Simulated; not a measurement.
# Atomic volumes across the Pr–In system

Theory: DFT PBE, scalar-relativistic, plane waves, PAW, and for the lanthanide a 4f-in-core norm-conserving potential. All cells share a 660 eV cutoff and Γ-centred k meshes spaced at most about 0.3 Å⁻¹ (about 0.25 or finer for metals, 2π included). No spin polarisation.

These are the lowest structures computed at each composition that lie within 60 meV/atom of the hull of the phases computed. Energies over the elements count from the elements' standard structures at the same level, with no fitted energy shifts.

| phase | form | source | x(In) | ΔE_f (eV/atom) | V (Å³/atom) |
| --- | --- | --- | --- | --- | --- |
| Pr3In | Cu3Au (L1_2) type, Pm-3m | COD | 0.250 | -0.29 | 31.64 |
| Pr2In | Ni2In type, P6_3/mmc | COD | 0.333 | -0.34 | 31.71 |
| PrIn | caesium chloride type, Pm-3m | Materials Project | 0.500 | -0.50 | 29.63 |
| Pr3In5 | Cmcm | Materials Project | 0.625 | -0.54 | ? |
| PrIn3 | Cu3Au (L1_2) type, Pm-3m | COD | 0.750 | -0.48 | 26.65 |

Problem. Fit volume against composition (a straight line in the spirit of Zen's rule, through the compounds alone) and estimate the volume per atom of Pr3In5.

Solution. Over the 4 rows the mean fraction of In is 0.45825 and the mean volume is 29.907 Å³/atom. The sums of products of deviations are S_xx = 0.1459 and S_xy = -1.549, so the slope is -1.549/0.1459 = -10.62 (r = -0.98, rms misfit 0.36 Å³/atom). At 0.625 the line gives 29.907 + (-10.62) × (0.625 − 0.45825) = 28.14 Å³/atom. The computed value is 28.54 Å³/atom, so the line is off by -0.40 Å³/atom, less than the largest miss among the fitted rows (0.48 Å³/atom). Series like this were kept mostly where the rows, the open one included, follow a line; many others don't. Its cell: Cmcm (No. 63), a = 10.288 Å, b = 8.355 Å, c = 10.624 Å.

Some types were kept out of the candidates beforehand, so the set may lack a known form.

The lanthanide is trivalent by construction, without f bands, f moments or other valences. The reference runs of the other elements, and any phases without the lanthanide, used 420 eV, which shifts energies against them by under 10 meV/atom. The lanthanide's reference is the lowest of its hcp, dhcp and fcc cells.
